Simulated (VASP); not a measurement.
**TaP: single point with PBE**

Crystal: TaP.

```xyz
4
Lattice="-1.6625 1.6625 5.7007 1.6625 -1.6625 5.7007 1.6625 1.6625 -5.7007" Properties=species:S:1:pos:R:3 pbc="T T T"
Ta    0.0000    0.0000    8.5463
Ta    1.6625    0.0000    5.6960
P     0.0000    0.0000    1.8974
P     0.0000    1.6625    4.7477
```

The cell is a database's computed one.

```
Program                : VASP 6.6.1
Task                   : single point
Functional             : PBE
Potentials or basis    : VASP PAW PBE potentials, release 64 (Ta_pv, P)
Cutoff                 : 520 eV
k mesh                 : 11 × 11 × 11
Occupations            : gaussian, width 0.022 eV
Spin                   : no spin polarisation
Further INCAR settings : ALGO = Normal; EDIFF = 1e-06
```

```
Pressure               : 1.8 GPa
Largest force          : 0.013 eV/Å
Band gap on the k mesh : none (metal or under the smearing width)
```

Forces on the atoms (eV/Å):
```
Ta   0.000  0.000 -0.013
Ta   0.000  0.000 -0.013
P    0.000  0.000  0.013
P    0.000  0.000  0.013
```

Stress tensor (GPa, compression positive):
```
2.06 0.00 0.00
0.00 2.06 0.00
0.00 0.00 1.33
```

Levels at points of the mesh, in eV from the Fermi level:
```csv
k point,band 12,band 13,band 14,band 15,band 16,band 17,band 18,band 19,band 20
"(0.00, 0.00, 0.00)",-2.53,-2.49,-1.98,-1.63,-1.63,1.05,2.00,2.59,3.19
```

Wall time 7.1 min on 1 thread of Intel(R) Xeon(R) Platinum 8488C (Sapphire Rapids), on a shared host, peak memory 0.4 GiB.

Spin-orbit coupling is left out, which matters for the levels of Ta.
